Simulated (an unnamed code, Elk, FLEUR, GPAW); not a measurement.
## Pd: energy against volume and a worked fit

```
Pd
1.0
     0.00000    1.94650    1.94650
     1.94650    0.00000    1.94650
     1.94650    1.94650    0.00000
Pd
1
Direct
  0.00000 0.00000 0.00000
```

The cell was scaled at fixed shape and fractions and run with GPAW, SG15 ONCV 1.2, cutoff 1100 eV; PBE, k mesh 12 × 12 × 12 on the cell of 1 atom, fermi-dirac occupations of 0.05 eV, no spin polarisation, no spin-orbit coupling. Energies are those that the program minimises, any entropy of the smearing included. For a metal such a mesh isn't converged to the digits shown.

| V (Å³/atom) | energy over the lowest row (meV/atom) |
| --- | --- |
| 13.8650 | 90.57 |
| 14.1600 | ? |
| 14.4550 | 29.11 |
| 14.7500 | 12.59 |
| 15.0450 | 2.94 |
| 15.3400 | 0.00 |
| 15.6350 | 3.03 |

Q: Fit the third-order Birch-Murnaghan form, give V0, B0 and B′, and predict the energy left open.

A: With y = (V0/V)^(2/3), E = E0 + (9 V0 B0/16) [(y - 1)³ B′ + (y - 1)² (6 - 4y)]. Least squares through the rows shown give V0 = 15.3328 Å³/atom, E0 = 0.13 meV, B0 = 160.3 GPa (1 eV/Å³ = 160.218 GPa) and B′ = 6.54, with a largest miss of 0.25 meV, so B0 and B′ are loose. At V = 14.1600 the form with these constants gives 54.90 meV; the run gave 54.97 meV an atom. Other set-ups at this level, from all their volumes (Å³/atom, GPa): unnamed code, unnamed-code PAW (earlier soft set): V0 15.310, B0 167.8; Elk, all-electron APW+lo, large basis: V0 15.301, B0 167.7; FLEUR, all-electron, FLAPW: V0 15.307, B0 168.2; GPAW, PAW data sets generated for this functional: V0 15.309, B0 167.7. Measured volume: 14.72 Å³/atom at 300 K (a printed reference work), so the fit lies +4.2 % from it. The runs are for a static lattice.

Wall time of the runs, where recorded: PBE equation of state in the unnamed code, 7.1 s on one thread of Intel Xeon at 2.3 GHz. Each time covers all that its run computed. The hosts were shared with other jobs. The unnamed code was a development build.
